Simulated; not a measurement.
# NaTiS2: response to strain

Aim: deform NaTiS2 (equal xx and yy strain of +1 %) and compute stress, forces and field gradients with LAPW, PAW and all-electron datasets made for the crystal.

Program: an electronic-structure code. Level of theory: DFT LDA, scalar-relativistic. These are calculated values, not measurements.

**1. The starting structure**

Symmetry: R-3m, No. 166, trigonal system. The conventional cell has a = 3.469 Å, b = 3.469 Å, c = 20.580 Å, α = 90.00°, β = 90.00°, γ = 120.00°. Na (site symmetry -3m) is surrounded by 6 S at 2.98 Å. Ti (site symmetry -3m) has 6 S at 2.35 Å as nearest neighbours. S (site symmetry 3m) is surrounded by 3 Ti at 2.35 Å and 3 Na at 2.98 Å.

Structure file:

```xyz
4
Lattice="1.7345 1.0014 6.8600 -1.7345 1.0014 6.8600 0.0000 -2.0028 6.8600" Properties=species:S:1:pos:R:3 pbc="T T T"
Na    0.0000    0.0000   10.2900
Ti    0.0000    0.0000    0.0000
S     0.0000    0.0000    5.6389
S     0.0000    0.0000   14.9411
```

Atoms are numbered in the order of the input: Na1, Ti2, S3, S4.

**2. The deformed structure**

Space group R-3m before, R-3m after.

**3. All-electron LAPW**

Input file input.yaml:

```yaml
crystal:
  lattice:
    - [1.7518445352, 1.011427914, 6.86]
    - [-1.7518445352, 1.011427914, 6.86]
    - [0.0, -2.0228558279, 6.86]
  atoms:
    - { symbol: Na, position: [0.5, 0.5, 0.5] }
    - { symbol: Ti, position: [0.0, 0.0, 0.0] }
    - { symbol: S, position: [0.274, 0.274, 0.274] }
    - { symbol: S, position: [0.726, 0.726, 0.726] }
kpoints:
  mp_grid: { grid: [11, 11, 11] }
  band_path:
    path:
      - [0.0, 0.0, 0.0]
      - [0.5, 0.5, 0.5]
      - [0.8188412648, 0.1811587352, 0.5]
      - [0.5, -0.1811587352, 0.1811587352]
      - [0.5, 0.0, 0.0]
      - [0.0, 0.0, 0.0]
      - [0.3405793676, -0.3405793676, 0.0]
      - [0.6594206324, 0.0, 0.3405793676]
      - [0.5, 0.0, 0.5]
    npoints: 5
scf:
  occupations: { method: fermi_dirac, width: 0.08 }
hamiltonian:
  xc: lda
  pseudopotentials: { kind: all_electron, lapw: { basis_error: 0.001 } }
output:
  forces: true
  stress: true
  eigenvalues: true
```

Run with:

```sh
$ dft run input.yaml --threads 1 --pin off --max-ram 4096MiB --backend cpu --events-out ev --progress --plain --runs-dir out
```

The log of the run, shortened:

```text
LAPW: plane waves up to 8.351 Å⁻¹, error target 1.0e-3 eV per atom; small_component_spin mean_spin; Na in spheres of 1.300 Å, 9 of its electrons in bands, Dirac shells []; S in spheres of 1.063 Å, 14 of its electrons in bands, Dirac shells []; Ti in spheres of 1.300 Å, 12 of its electrons [...]
Pseudopotentials: kind: all_electron
Pseudopotential: Na, LAPW, valence charge 9, Koelling and Harmon's equation, gaussian nucleus
Pseudopotential: Ti, LAPW, valence charge 12, Koelling and Harmon's equation, gaussian nucleus
Pseudopotential: S, LAPW, valence charge 14, Koelling and Harmon's equation, gaussian nucleus
Functional definition: SPW92
[...]
Crystal: 4 atoms, lattice volume = 72.930 Å³
Basis set: ecut = 265.72787377365415 eV, 733 PW (Γ), FFT grids on a1−a3, a2−a3, a3, exchange–correlation at level 2
Bands: 30, of which v1, the nominal top of the filled ones, is band 25 counted from 1 (24 counted from 0)
Symmetry: 12 space group operations
Space group: R-3m (ITA 166), of the structure as read, at distance tolerance 4.2e-5 Å
k-points: 146 of 1331
[...]
SCF iter   1: F=—  HF=-49251.094147 eV  |F-HF|=—  |Δ(HF+E_count)|=         —  Δρ=3.85e-2  dr2=2.72e0  ethr=5.55e-3  ⟨swp⟩=2.0  Hψ=31424  notcnv=0
[...]
the basis was enlarged: its passes take 36.7 KiB over the memory plan, 1 of 1 planned eigensolver slots
[...]
SCF iter  11: F=-49250.117450 eV  HF=-49250.117450 eV  |F-HF|=6.69e-9  |Δ(HF+E_count)|=   3.88e-7  Δρ=8.79e-6  dr2=7.84e-8  ethr=2.96e-9  ⟨swp⟩=2.8  Hψ=12525  notcnv=0
[...]
NSCF: frozen V_eff on 41 k-points
SCF converged after 11 iterations
Free energy (F): -49250.117450 eV
[...]
E sigma→0 (E₀):  -49250.084992 eV
Entropy (-TS):   -0.064916 eV (-16.229 meV/atom)
Fermi energy:    9.041737 eV
[...]
--- Forces (eV/Å), atoms counted from 1 ---
  atom   1  Na    -0.00000000    -0.00000000    -0.00000000
  atom   2  Ti     0.00000000     0.00000000     0.00000000
  atom   3  S      0.00000000    -0.00000000    -2.55078403
  atom   4  S     -0.00000000     0.00000000     2.55078403
[...]
--- Stress (GPa, compression-positive) ---
        3.313164       0.000000      -0.000000
        0.000000       3.313164       0.000000
       -0.000000       0.000000       4.749303
  P = ⅓ Tr σ = 3.7919 GPa (37.919 kbar)
--- Band table (eV; the first three rows and the last of 146) ---
[...]
```

Run time: 1.8 min. Hardware: 1 thread of Arm Neoverse V2, shared host; peak memory 0.93 GiB.

Result: pressure 3.79 GPa; no gap; largest force 2.551 eV/Å.

**4. PAW on the default files**

Input file input.yaml:

```yaml
crystal:
  lattice:
    - [1.7518445352, 1.011427914, 6.86]
    - [-1.7518445352, 1.011427914, 6.86]
    - [0.0, -2.0228558279, 6.86]
  atoms:
    - { symbol: Na, position: [0.5, 0.5, 0.5] }
    - { symbol: Ti, position: [0.0, 0.0, 0.0] }
    - { symbol: S, position: [0.274, 0.274, 0.274] }
    - { symbol: S, position: [0.726, 0.726, 0.726] }
kpoints:
  mp_grid: { grid: [11, 11, 11] }
scf:
  occupations: { method: fermi_dirac, width: 0.08 }
hamiltonian:
  xc: lda
  pseudopotentials: { kind: paw }
output:
  forces: true
  stress: true
  eigenvalues: true
  efg: { contact_densities: true }
```

Run with:

```sh
$ dft run input.yaml --threads 1 --pin off --max-ram 4096MiB --backend cpu --events-out ev --progress --plain --runs-dir out
```

The log of the run:

```text
basis.fft_grid_basis auto: the FFT boxes are laid along the combinations [[1, 0, -1], [0, 1, -1], [0, 0, 1]] of the cell's own vectors, 3.504, 3.504 and 7.152 Å long. The dense box has 24×24×48 points. Along the cell's own vectors, as sized, it would have 48×48×48, 4.00 times as many. Of the 12 symmetry operations that the crystal satisfies within crystal.symmetry.tolerance (time reversal apart; of a slab, those that keep its plane) the dense box along the cell's own vectors carries 12, and the one as laid loses 8 of those. basis.fft_grid_basis: typed keeps the cell's own vectors: state it where this run's energies or levels are differenced outside the engine with another run's, or held beside a run that keeps those vectors.
Engine: dft
Pseudopotentials: kind: paw
Pseudopotential: Na, paw, valence charge 9, recommended cutoff 420 eV (normal)
Pseudopotential: Ti, paw, valence charge 12, recommended cutoff 420 eV (normal)
Pseudopotential: S, paw, valence charge 6, recommended cutoff 420 eV (normal)
[... 1 set-up line as earlier in the session ...]
  exchange = slater_x
  correlation = pw_c
Crystal: 4 atoms, lattice volume = 72.930 Å³
Basis set: ecut = 420 eV, 1415 PW (Γ), FFT grids on a1−a3, a2−a3, a3
Bands: 21, of which v1, the nominal top of the filled ones, is band 17 counted from 1 (16 counted from 0)
[... 2 set-up lines as earlier in the session ...]
k-points: 146 of 1331
Non-local potential: Na, projectors of the file, l = 0: 3, l = 1: 2, l = 2: 1
Non-local potential: Ti, projectors of the file, l = 0: 3, l = 1: 2, l = 2: 3, l = 3: 1
Non-local potential: S, projectors of the file, l = 0: 2, l = 1: 2, l = 2: 2
PAW form: soft (Blöchl's): semilocal exchange-correlation on the pseudo side does not see the compensation charge
PAW frozen core: Na, regenerated for the run's functional, and the local potential with it (the file was generated under x = pbe(κ = 0.804, μ = 0.2195149727645171), c = pbe(β = 0.06672455060314922))
PAW frozen core: Ti, regenerated for the run's functional, and the local potential with it (the file was generated under x = pbe(κ = 0.804, μ = 0.2195149727645171), c = pbe(β = 0.06672455060314922))
PAW frozen core: S, regenerated for the run's functional, and the local potential with it (the file was generated under x = pbe(κ = 0.804, μ = 0.2195149727645171), c = pbe(β = 0.06672455060314922))
PAW one-centre angular grid: Na, 110 points (default); XC on 64 Gauss nodes
PAW one-centre angular grid: Ti, 590 points (default); XC on 64 Gauss nodes
PAW one-centre angular grid: S, 110 points (default); XC on 64 Gauss nodes
Initial density: superposition of atomic densities (neutral atoms: chi_scale 0, normalization atom), corrected by the library's trained network
Initial wavefunctions: pseudopotential atomic-orbital guess
Functional: x = slater, c = lda
SCF iter   1: F=—  HF=-5661.264414 eV  |F-HF|=—  |Δ(HF+E_count)|=         —  Δρ=6.71e-3  dr2=2.94e-2  ethr=1.77e-3  ⟨swp⟩=5.3  Hψ=15002  notcnv=0
preconditioner: auto → LDOS  [metal: Δε(μ)=0.008 eV  Ē_g=7.653 eV  σ=0.080 eV  W_gap=0.03  n_scr=16 (ndim 8)  ℏωp=17.9 eV  f_vac=0.029  D(μ)=3.15/eV (n_scr^D=30)  β→1.0]
SCF iter   2: F=—  HF=-5661.256249 eV  |F-HF|=—  |Δ(HF+E_count)|=   8.17e-3  Δρ=3.44e-3  dr2=4.44e-3  ethr=8.92e-5  ⟨swp⟩=2.0  Hψ=7154  notcnv=0
SCF iter   3: F=—  HF=-5661.253631 eV  |F-HF|=—  |Δ(HF+E_count)|=   2.62e-3  Δρ=9.94e-4  dr2=4.78e-4  ethr=1.35e-5  ⟨swp⟩=2.0  Hψ=5330  notcnv=0
SCF iter   4: F=—  HF=-5661.253408 eV  |F-HF|=—  |Δ(HF+E_count)|=   2.22e-4  Δρ=1.97e-4  dr2=3.49e-5  ethr=1.45e-6  ⟨swp⟩=2.0  Hψ=5308  notcnv=0
SCF iter   5: F=—  HF=-5661.253398 eV  |F-HF|=—  |Δ(HF+E_count)|=   9.92e-6  Δρ=8.60e-5  dr2=6.12e-6  ethr=1.06e-7  ⟨swp⟩=2.1  Hψ=4837  notcnv=0
SCF iter   6: F=—  HF=-5661.253397 eV  |F-HF|=—  |Δ(HF+E_count)|=   1.26e-6  Δρ=2.12e-5  dr2=7.40e-7  ethr=1.85e-8  ⟨swp⟩=2.0  Hψ=4073  notcnv=0
SCF iter   7: F=-5661.253397 eV  HF=-5661.253397 eV  |F-HF|=2.72e-8  |Δ(HF+E_count)|=   1.17e-7  Δρ=7.30e-6  dr2=4.63e-8  ethr=3.03e-10  ⟨swp⟩=5.7  Hψ=12640  notcnv=0
SCF 1 converged in 7 iterations: F = -5661.253397 eV  dr2 = 4.63e-8
SCF converged after 7 iterations
Free energy (F): -5661.253397 eV
Harris-Foulkes:  -5661.253397 eV  (|F-HF|=2.72e-8)
Internal energy: -5661.188451 eV  (E = F + TS)
E sigma→0 (E₀):  -5661.220924 eV
Entropy (-TS):   -0.064946 eV (-16.236 meV/atom)
Fermi energy:    8.548922 eV
--- Per-component energies (eV) ---
  E_band       = -393.898122
  E_kinetic    = 615.827078
  E_local      = -2724.252914  (includes V_loc(G=0)·N_el)
  E_nonlocal   = 186.612376
  E_hartree    = 1051.416671
  E_xc         = -331.402274
  E_vxc        = -352.048260  (∫ρ·V_xc dr)
  E_paw        = -2381.363218  (= ΣΔE_a)
  E_vpaw       = -222.862526  (= ΣTr[D̂ρ^β])
  E_aug_tail   = 0.000093  (compensation charges beyond the density's cutoff)
  E_ewald      = -2078.799500
  E_core_change = 0.773235  (= ΣΔE_core)
  E_smearing   = -0.064946  (= −TS)
  E_closure    = -0.000000  (closes the sum)
  Σ components = -5661.253397   (vs F -5661.253397, Δ=0.00e0)
--- Forces (eV/Å), atoms counted from 1 ---
  atom   1  Na    -0.00000000     0.00000000     0.00000000
  atom   2  Ti    -0.00000000     0.00000000     0.00000000
  atom   3  S     -0.00000000    -0.00000000    -2.54682306
  atom   4  S      0.00000000     0.00000000     2.54682306
  max |Σ_I F_I| component: 4.63e-18 eV/Å
--- Stress (GPa, compression-positive) ---
        3.284646       0.000000       0.000000
        0.000000       3.284646       0.000000
        0.000000       0.000000       4.728558
  P = ⅓ Tr σ = 3.7659 GPa (37.659 kbar)
--- PAW observables at the nuclei: V_zz in 10²¹ V/m², potentials from the cell's mean, atoms counted from 1 ---
  atom   1  Na V_zz =    -0.655758   η = 0.0000   by run symmetry: allowed
            electrostatic potential = -978.323352 V   contact ρ = 5836.928926 e/Å³
  atom   2  Ti V_zz =    -1.584629   η = 0.0000   by run symmetry: allowed
            electrostatic potential = -2525.810931 V   contact ρ = 56419.241592 e/Å³
  atom   3  S  V_zz =    +0.359602   η = 0.0000   by run symmetry: allowed
            electrostatic potential = -1634.025203 V   contact ρ = 19601.995745 e/Å³
  atom   4  S  V_zz =    +0.359602   η = 0.0000   by run symmetry: allowed
            electrostatic potential = -1634.025203 V   contact ρ = 19601.995745 e/Å³
--- Band table (eV; the first three rows and the last of 146) ---
  k-point 0: bands = ["-48.5319", "-43.9640", "-25.1599", "-25.1599", "-25.0505", "-16.4618", "-16.4618", "-16.4469", "-6.3659", "-4.5723", "2.1492", "4.1148", "4.1148", "6.1487", "7.1813", "7.1813", "8.3940", "8.3940", "8.6580", "10.7234", "11.8719"]
  k-point 1: bands = ["-48.5311", "-43.9637", "-25.1704", "-25.1622", "-25.0485", "-16.4662", "-16.4628", "-16.4460", "-6.2681", "-4.5644", "2.2647", "3.8594", "4.1634", "6.3768", "6.5088", "6.8536", "8.5390", "8.7178", "8.7686", "10.9145", "11.3573"]
  k-point 2: bands = ["-48.5288", "-43.9630", "-25.1985", "-25.1684", "-25.0431", "-16.4781", "-16.4655", "-16.4437", "-5.9912", "-4.5447", "2.5873", "3.4030", "4.2925", "5.2944", "6.3231", "6.6521", "8.5106", "9.1057", "9.1867", "10.5929", "11.5193"]
  k-point 145: bands = ["-48.5311", "-43.9637", "-25.1704", "-25.1622", "-25.0484", "-16.4662", "-16.4628", "-16.4462", "-6.2230", "-4.6541", "2.8234", "3.7071", "4.1695", "5.3121", "6.4927", "6.8329", "8.5159", "8.7144", "9.6980", "10.9327", "11.6070"]
```

It took 13 s on 1 thread of Arm Neoverse V2, shared host; peak memory 0.49 GiB.

This run gives: pressure 3.77 GPa; no gap; largest force 2.547 eV/Å; Vzz Na1 -0.66 (η = 0.00), Ti2 -1.58 (η = 0.00), S3 0.36 (η = 0.00) (10²¹ V/m²).

(Continued in part 2 of 2.)
